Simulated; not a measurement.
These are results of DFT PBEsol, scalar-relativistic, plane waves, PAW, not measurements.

Settings: cutoff 420 eV, Γ-centred mesh 10×10×10 on the computed 4-atom cell, Gaussian smearing of 0.10 eV; no spin polarisation.

```
Hf Rh
1.0
     3.91100    0.00000    0.00000
     0.00000    3.91100    0.00000
     0.00000    0.00000    3.91100
Hf Rh
1 3
Cartesian
  0.0900 0.0000 0.0000
  0.0000 1.9555 1.9555
  1.9555 0.0000 1.9555
  1.9555 1.9555 0.0000
```

(1) Is this geometry at equilibrium? Which atom feels the largest force?

(2) Give all forces and the stress.

Spin–orbit coupling is left out, which can shift energies with elements as heavy as these.

## Answers

(1) It isn't. Atom 1 (Hf) feels (-0.80, 0.00, 0.00) eV/Å, 0.795 eV/Å in size.

(2)
| atom | Fx | Fy | Fz |
| --- | --- | --- | --- |
| Hf1 | -0.795 | 0.000 | 0.000 |
| Rh2 | 0.015 | 0.000 | 0.000 |
| Rh3 | 0.390 | 0.000 | 0.000 |
| Rh4 | 0.390 | 0.000 | 0.000 |
Stress (GPa, compression positive):
```
-2.55  0.00  0.00
 0.00 -2.63  0.00
 0.00  0.00 -2.63
```

The PBEsol single point behind this (4 atoms in its input) took 15 s of wall time on one thread (processor not recorded). The program was a development build.
